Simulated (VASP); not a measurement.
MoSe2, 6 atoms in the cell. The cell holds a slab with vacuum, 6 atoms: a = 3.280 Å, b = 3.280 Å, c = 45.429 Å, α = 90.00°, β = 90.00°, γ = 120.00°. 

```yaml
Program: VASP 6.6.1
Task: single point
Functional: PBE
Dispersion: D3(BJ)
Potentials_or_basis: VASP PAW PBE potentials, release 64 (Se, Mo_sv)
Cutoff: 520 eV
k_mesh: 9 × 9 × 1
Occupations: gaussian, width 0.02 eV
Spin: no spin polarisation
Dipole_correction: yes
Further_INCAR_settings: ALGO = Fast; EDIFF = 1e-06; NBANDS = 35
```

Potentials or basis: VASP PAW PBE potentials, release 64 (Se, Mo_sv).

Launch:

```console
$ cat potpaw_PBE.64/Se/POTCAR potpaw_PBE.64/Mo_sv/POTCAR > POTCAR
$ mpirun -np 1 vasp_std > vasp.out
```

Hardware: 1 thread of AMD EPYC 7R13 Processor (Zen 3), with other jobs on the host.

Question: Estimate the wall time of this run.

Answer: Wall time 6 min on 1 thread of AMD EPYC 7R13 Processor (Zen 3), with other jobs on the host, peak memory 0.53 GiB. Counts: scf iterations 24, k points 12.
